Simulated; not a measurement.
PbO with Te replacing O, one structure, two calculations

Cell: a supercell of PbO (space group Pbcm) built from a structure deposited in the COD, with the ions relaxed around the defect (PBE).

Space group Cm (No. 8); a = 16.1088, b = 9.5056, c = 10.9808 Å, β = 132.97°.

```
site  Wyckoff  site symmetry       x       y       z
 Pb1       2a              m  0.2737  0.0000  0.6686
 Pb2       2a              m  0.7423  0.0000  0.6309
 Pb3       2a              m  0.2204  0.0000  0.0753
 Pb4       2a              m  0.2498  0.5000  0.1357
 Pb5       4b              1  0.5224  0.3067  0.3923
 Pb7       4b              1  0.5060  0.2450  0.8806
 Pb9       4b              1  0.2391  0.2487  0.8660
Pb11       4b              1  0.7412  0.7379  0.3595
Pb13       2a              m  0.5137  0.0000  0.1145
Pb14       2a              m  0.0116  0.0000  0.1183
Pb15       2a              m  0.0055  0.5000  0.6519
Pb16       2a              m  0.9945  0.0000  0.6293
  Te       2a              m  0.4846  0.0000  0.3504
 O18       2a              m  0.1129  0.0000  0.4021
 O19       2a              m  0.5652  0.0000  0.9119
 O20       2a              m  0.5188  0.5000  0.8609
 O21       4b              1  0.2046  0.2463  0.6253
 O23       4b              1  0.1951  0.2524  0.1114
 O25       4b              1  0.5543  0.2520  0.2171
 O27       4b              1  0.5520  0.2539  0.7251
 O29       2a              m  0.1827  0.0000  0.7600
 O30       2a              m  0.1957  0.5000  0.7893
 O31       2a              m  0.1951  0.0000  0.2513
 O32       2a              m  0.7041  0.0000  0.2949
```

One atom of each set is listed; the run and its k-mesh use a cell of 32 atoms with edges of 9.35, 9.35, 9.35 Å.

First run. Method: Kohn–Sham DFT, PBE, plane waves and PAW, scalar-relativistic, 420 eV cutoff, Γ-centred 3×3×3 k-points, Fermi–Dirac smearing 0.01 eV.

| site | V_zz (10²¹ V/m²) | η |
| --- | --- | --- |
| Pb1 | -30.6 | 0.45 |
| Pb2 | -25.3 | 0.42 |
| Pb4 | -39.9 | 0.04 |
| Pb5 | 27.0 | 0.67 |
| Pb7 | -32.7 | 0.22 |
| Pb9 | -30.5 | 0.31 |
| Pb11 | -38.1 | 0.24 |
| Pb13 | 28.9 | 0.93 |
| Pb14 | -40.5 | 0.33 |
| Pb15 | -22.1 | 0.90 |
| Pb16 | -24.3 | 0.45 |
| Te | 4.84 | 0.20 |
| O20 | -2.43 | 0.91 |
| O31 | 2.53 | 0.03 |

Second run. The same atoms and settings, except that the functional is r2SCAN and the cutoff is 500 eV.

(1) What does the second run give?

Results:

(1) 

```
site   V_zz     η  change of V_zz
 Pb1  -33.7  0.46           -3.07
 Pb2  -27.6  0.32           -2.30
 Pb4  -42.8  0.06           -2.95
 Pb5   28.2  0.76           +1.16
 Pb7  -35.7  0.21           -2.98
 Pb9  -33.7  0.31           -3.20
Pb11  -41.0  0.26           -2.92
Pb13   31.2  0.96           +2.32
Pb14  -43.7  0.29           -3.17
Pb15  -24.4  0.87           -2.25
Pb16  -26.9  0.46           -2.63
  Te   5.05  0.24           +0.21
 O20  -2.49  0.97           -0.06
 O31   2.75  0.00           +0.22
```

The largest change of V_zz is on Pb9, from -30.5 to -33.7. In per cent, |V_zz| changes by +4 to +11 on Pb, +4 on Te, +3 to +9 on O (all sites that start above 0.5). The table leaves out 10 of the 24 sites, with |V_zz| up to 34.25; their tensors move by 2.06 at most along any direction. The statements above cover all sites.

The defect repeats with the cell of 32 atoms, so it feels its images: sites between two images don't show the values beside a lone defect, and zeros or small values of η there can come from the images' arrangement. O and Pb carry a gradient in the pure host already, so the values there aren't the defect's effect alone. The relaxation keeps the site symmetry m of the start, so the impurity can move only within its mirror plane; a start off the site could end lower. Spin–orbit coupling is left out, which by the program's warning shifts gradients at and beside heavy atoms such as Pb by some per cent, and by up to a factor of two.
For the first run: The cell keeps the host's lattice, where the PBE pressure is 6 GPa.

Cost: of two timed runs behind this (inputs of 32 atoms), the shorter took 2.7 min of wall time and the longer 7.8 min, on 4 threads of Intel Xeon at 2.7 GHz. Launch command: `dft run input.yaml --threads 4 --pin off --max-ram 8192MiB --backend cpu --events-out ev --progress --plain --runs-dir out`. The machines were shared, so the times are rough. The program was a development build.
